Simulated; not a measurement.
# TiRu across functionals

```
CELL_PARAMETERS angstrom
3.06700 0.00000 0.00000
0.00000 3.06700 0.00000
0.00000 0.00000 3.06700
ATOMIC_POSITIONS crystal
Ti 0.50000 0.50000 0.50000
Ru 0.00000 0.00000 0.00000
```

Atom numbers follow the list: Ti1, Ru2.

The conventional cell has a = 3.067 Å, b = 3.067 Å, c = 3.067 Å, α = 90.00°, β = 90.00°, γ = 90.00°. Ti (atom 1) has 8 Ru at 2.66 Å as nearest neighbours. Ru (atom 2) is surrounded by 8 Ti at 2.66 Å.

The cell is COD entry 1527977, as deposited and not checked against the literature; nothing was relaxed.

One fixed cell is solved with several functionals by PAW with the default files, scalar-relativistically. A positive pressure means that the functional wants a larger cell.

The PAW files were made with PBE; their cores are remade for each functional.

Settings: a Γ-centred 13×13×13 k mesh, Fermi–Dirac smearing of 0.08 eV, cutoff 420 eV, no spin polarisation.

Cutoffs: PBE 420 eV, LDA 420 eV, PBEsol 420 eV, r²SCAN 500 eV.

```
setting  P (GPa)  lowest level at Γ above −25 eV, from the valence-band top or, without a gap, the Fermi level (eV)
    PBE     3.07                                                                                              -7.27
    LDA   -10.24                                                                                              -7.25
 PBEsol    -4.66                                                                                              -7.30
 r²SCAN        ?                                                                                                  ?
```

Question: What belongs in the row "r²SCAN", column "P (GPa)"?

Answer: -0.19.

Question: Give the missing entry: row "r²SCAN", column "lowest level at Γ above −25 eV, from the valence-band top or, without a gap, the Fermi level (eV)".

Answer: -7.72.

Timing: 4 timed runs behind this (inputs of 2 atoms) took 4.2 to 9.5 s of wall time each, on one thread (processor not recorded). The program was a development build.
